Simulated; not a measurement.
Crystal: NiPt.

```
Pt Ni
1.0
     2.70994    0.00000    0.00000
     0.00000    2.70994    0.00000
     0.00000    0.00000    3.57832
Pt Ni
1 1
Cartesian
  0.0000 0.0000 0.0000
  1.3550 1.3550 1.7892
```

The cell comes from a database or a generator and needn't be the stable form of this composition.

Base run:

| Quantity | Value |
| --- | --- |
| Program | unnamed code |
| Functional | PBEsol |
| Potentials or basis | built-in PAW |
| Cutoff | 420 eV (not typed: the program's choice for these potentials) |
| k mesh | 10 × 10 × 8 |
| Occupations | fermi-dirac, width 0.05 eV |
| Spin | no spin polarisation |

Its results: band gap on the k mesh none (metal or under the smearing width); pressure -7.2 GPa.

The run is repeated on the same cell with these changes: spin from no spin polarisation to collinear spin, ferromagnetic start. What comes out?

Band gap on the k mesh none (metal or under the smearing width); pressure -5.4 GPa; net moment 1.10 μB per cell; site moments Pt +0.36; Ni +0.76 μB.

Caveats: the PAW data sets come from PBE, with cores solved anew for the run's functional, which leaves a small shift of forces and pressure.

Of two timed runs behind this (PBEsol single point; inputs of 2 atoms), the shorter needed 1.6 s of wall time and the longer 6.4 s, on 2 threads of Arm Neoverse V2. Launch command: `dft run input.yaml --threads 2 --pin off --max-ram 5632MiB --backend cpu --events-out ev --progress --plain --runs-dir out`. The hosts were shared, and the program was a development build.
